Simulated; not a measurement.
This ZnSnO3 structure is the end of a relaxation. The cell was found from a structure generator's guess, not taken from experiment.

Level of theory: DFT PBE, scalar-relativistic, plane waves, PAW. Cutoff 420 eV, Γ-centred mesh, Gaussian smearing, no spin polarisation.

```yaml
crystal:
  lattice:
    - [3.70680, 0.00000, 0.00000]
    - [-1.85340, 3.21018, 0.00000]
    - [0.00000, 0.00000, 6.63163]
  atoms:
    - { symbol: Zn, position: [0.00000, 0.00000, 0.36606] }
    - { symbol: Sn, position: [0.00000, 0.00000, 0.93667] }
    - { symbol: O, position: [0.33333, 0.66667, 0.24051] }
    - { symbol: O, position: [0.66667, 0.33333, 0.24051] }
    - { symbol: O, position: [0.00000, 0.00000, 0.64706] }
```

Formation energies are uncorrected and refer to the elements' standard structures at the same level (O₂ as a molecule). The references include grey tin.

(1) What space group does it have?

(2) What is its formation energy per atom?

(3) Is it a metal?

Results:

(1) P6mm (No. 183). Conventional cell: a = 3.707 Å, c = 6.632 Å. Around Zn lie 1 O at 1.86 Å, 6 O at 2.30 Å and 1 Sn at 2.85 Å; Sn has 1 O at 1.92 Å and 1 Zn at 2.85 Å; O on a site of symmetry 3m has 3 O at 2.14 Å and 3 Zn at 2.30 Å; O on a site of symmetry 6mm has 1 Zn at 1.86 Å and 1 Sn at 1.92 Å.

(2) −0.11 eV/atom.

(3) Yes, bands cross the Fermi level on the 12×12×6 mesh.

The last run used a 12×12×6 mesh (in the run's order of axes) for its 5-atom cell and Gaussian smearing of 0.10 eV. Symmetry constrained the relaxation, so the result can be a saddle point. Another cell of ZnSnO3 relaxed alike, in R3c (a Materials Project cell), lies 1.38 eV/atom lower, so this cell isn't the stable form at this level.

Wall time of the runs, where recorded: PBE single point (5 atoms), 4.1 s; PBE cell relaxation (3 runs, 5 to 10 atoms), 93 s to 3 min each. They ran on one thread of Arm Neoverse V2. Launch command: `dft run input.yaml --threads 1 --pin off --max-ram 2560MiB --backend cpu --events-out ev --progress --plain --runs-dir out`. This isn't a like-for-like benchmark. The hosts were shared with other jobs. The program was a development build.
